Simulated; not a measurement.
Computed with DFT PBEsol, scalar-relativistic, plane waves, PAW.

Settings: cutoff 420 eV, Γ-centred mesh 12×12×8 on the computed 4-atom cell, Gaussian smearing of 0.10 eV; no spin polarisation.

Structure with the computed forces (eV/Å) in the last three columns:

```xyz
4
Lattice="5.9790 -1.7656 -0.0491 5.9790 1.7656 -0.0491 -2.0592 0.0000 5.3179" Properties=species:S:1:pos:R:3:forces:R:3 pbc="T T T" pressure_GPa=2.91
Ca   -0.5221    0.0000    4.5065    0.3110    0.0000   -0.5030
Ca   10.4208    0.0000    0.7132   -0.3110    0.0000    0.5030
Mg    2.8522    0.0000    3.3996    0.1860    0.0000   -0.2660
Mg    7.0466    0.0000    1.8201   -0.1860    0.0000    0.2660
```

Stress tensor (GPa, compression positive):

```
2.86 0.00 0.58
0.00 3.34 0.00
0.58 0.00 2.52
```

Run time: the PBEsol single point behind this (4 atoms in its input) took 16 s (wall time) on one thread (processor not recorded). The program was a development build.
